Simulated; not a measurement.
Runs of the program on GaGeTe. It takes space group R-3m (No. 166, trigonal). The conventional cell has a = 4.072 Å, b = 4.072 Å, c = 36.015 Å, α = 90.00°, β = 90.00°, γ = 120.00°. Te (site symmetry 3m) is surrounded by 3 Ga at 2.67 Å. Ge (site symmetry 3m) has 1 Ga at 2.44 Å and 3 Ge at 2.48 Å as nearest neighbours. Ga (site symmetry 3m) has 1 Ge at 2.44 Å and 3 Te at 2.67 Å as nearest neighbours. The cell is a database's computed one.

| task | level | potentials or basis | k mesh | cutoff (eV) | smearing | basis error allowed | gap on the mesh (eV) | pressure (GPa) | largest force (eV/Å) |
| --- | --- | --- | --- | --- | --- | --- | --- | --- | --- |
| dielectric tensor | PBEsol | all-electron PAW datasets made for the crystal | 8 × 8 × 8 | 340 | fixed | - | 0.22 | - | - |
| band structure | PBEsol | all-electron LAPW, scalar-relativistic | 8 × 8 × 8 | 299 | fermi-dirac 0.05 eV | 0.002 eV/atom | 0.22 | -0.6 | 0.03 |
| band structure | LDA | all-electron LAPW, scalar-relativistic | 8 × 8 × 8 | 299 | fermi-dirac 0.05 eV | 0.002 eV/atom | (b) | (a) | 0.13 |
| single point | PBEsol | all-electron LAPW, scalar-relativistic | 5 × 5 × 5 | 299 | fermi-dirac 0.03 eV | 0.002 eV/atom | 0.48 | -0.5 | 0.04 |
| single point | PBEsol | all-electron LAPW, scalar-relativistic | 8 × 8 × 8 | 324 | fermi-dirac 0.05 eV | 0.001 eV/atom | 0.22 | -0.6 | 0.03 |

Alike in all rows: no spin polarisation; cell as given.

Fill in the values left out.

(a) -2.1; (b) 0.11.

Caveats: spin-orbit coupling is left out, which moves the levels of the heavy elements; an odd mesh through Γ misses points on the zone boundary, where band edges often lie (some runs).

A k mesh can miss the band edges, and the runs leave out spin-orbit coupling on Ga, Ge, Te.

Not every run made on this cell is shown here.

Time and hardware: 5 timed runs behind this (inputs of 6 atoms) needed 21 s to 49 min of wall time each (median 52 s), on 4 threads of various AMD EPYC and Intel Xeon processors. For example: LDA band structure, 21 s; PBEsol band structure, 21 s; PBEsol single point (2 runs), 52 to 55 s each. Launch command: `dft run input.yaml --threads 4 --pin off --max-ram 12288MiB --backend cpu --events-out ev --progress --plain --runs-dir out`. This isn't a like-for-like benchmark. The hosts were shared with other jobs. The program was a development build.
